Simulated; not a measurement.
Input and command of a plane-wave DFT calculation:

```yaml
crystal:
  lattice:
    - [-1.8099428596, 1.4438870004, 1.32032985]
    - [1.8099428596, -1.4438870004, 1.32032985]
    - [1.8099428596, 1.4438870004, -1.32032985]
  atoms:
    - { symbol: Si, position: [0.0, 0.0, 0.0] }
basis:
  ecutwfc: 420
kpoints:
  mp_grid: { grid: [22, 22, 22] }
hamiltonian:
  xc: pbesol
scf:
  occupations: { method: gaussian, width: 0.15 }
output:
  forces: true
  stress: true
  eigenvalues: true
```

```bash
dft run input.yaml --threads 1 --pin off --max-ram 2560MiB --backend cpu --events-out ev --progress --plain --runs-dir out
```

Processor: Intel(R) Xeon(R) Processor @ 2.50GHz (Skylake/Cascade Lake), 1 thread, on a host shared with other jobs.

Task: How long does it run, and how much memory does it take?

Result: About 18 s on 1 thread of Intel(R) Xeon(R) Processor @ 2.50GHz (Skylake/Cascade Lake), on a shared host, peak memory 0.47 GiB. It solves 6 bands at 1530 k points (the mesh reduced by the symmetry that the task leaves, which can be less than the crystal's) with about 283 plane waves, in 6 SCF iterations.
